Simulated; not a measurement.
## SCF convergence of TiSi against the mixing preconditioner

These are results of DFT r2SCAN, scalar-relativistic, plane waves, PAW, not measurements.

```xyz
2
Lattice="3.7989 0.0000 0.0000 0.0000 1.8067 2.1395 0.0000 -1.8067 2.1395" Properties=species:S:1:pos:R:3 pbc="T T T"
Ti    0.0000    0.0000    0.1919
Si    1.8995    0.0000    2.3819
```

```
plane-wave cutoff : 500 eV
Γ-centred k-mesh  : 12×16×16
occupation rule   : Gaussian smearing, 0.1 eV
spin treatment    : unpolarised
```

Each run starts from superposed atomic densities and uses the program's default quasi-Newton mixer with a history of 8, at most 120 iterations and the default threshold on the density residual; only the mixing preconditioner differs.

| mixing preconditioner | iterations | converged | density residual (eV) at iterations 1, 3, 5 |
| --- | --- | --- | --- |
| none | 8 | yes | 0.65 0.12 0.00011 |
| kerker | 8 | yes | 0.65 0.04 4.8e-05 |
| ldos | 7 | yes | 0.65 0.013 2.2e-06 |
| local-kerker | 7 | yes | 0.65 0.018 2.6e-05 |

Run times: 4 timed runs behind this (r2SCAN single point; inputs of 2 atoms) took 29 to 34 s of wall time each, on one thread of Intel Xeon Platinum 8488C (Sapphire Rapids). The hosts were shared, and the program was a development build.
